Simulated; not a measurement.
TiClO:

```
CELL_PARAMETERS angstrom
3.38000 0.00000 0.00000
0.00000 3.79000 0.00000
0.00000 0.00000 8.03000
ATOMIC_POSITIONS crystal
Ti 0.50000 0.00000 0.87800
Ti 0.00000 0.50000 0.12200
Cl 0.00000 0.00000 0.68000
Cl 0.50000 0.50000 0.32000
O 0.00000 0.00000 0.06500
O 0.50000 0.50000 0.93500
```

Base run:

| Quantity | Value |
| --- | --- |
| Program | unnamed code |
| Functional | PBEsol |
| Potentials or basis | built-in PAW |
| Cutoff | 420 eV (not typed: the program's choice for these potentials) |
| k mesh | 8 × 7 × 4 |
| Occupations | fermi-dirac, width 0.05 eV |
| Spin | no spin polarisation |
| Hubbard terms | Ti d U = 8 eV |

Its results: band gap on the k mesh none (metal or under the smearing width); pressure 6.1 GPa; largest force 1.867 eV/Å.

**Question.** The run is repeated on the same cell with these changes: hubbard terms from Ti d U = 8 eV to Ti d U = 2 eV. What comes out?

**Answer.** Band gap on the k mesh none (metal or under the smearing width); pressure -0.3 GPa; largest force 1.428 eV/Å.

Caveats: the cell's inner coordinates are idealised or old, which leaves forces on the atoms; this functional lacks dispersion, which binds the layers, so the pressure and a relaxed spacing across them are unreliable; U without spin polarisation on a metal has little footing; the PAW data sets come from PBE, with cores solved anew for the run's functional, which leaves a small shift of forces and pressure; the density of states is complete only up to the lowest level of the last band computed.

Two timed runs behind this (inputs of 6 atoms) took 31 s of wall time each, on 2 threads of Arm Neoverse V1. Launch command: `dft run input.yaml --threads 2 --pin off --max-ram 5632MiB --backend cpu --events-out ev --progress --plain --runs-dir out`. The hosts were shared, so the times are rough. The program was a development build.
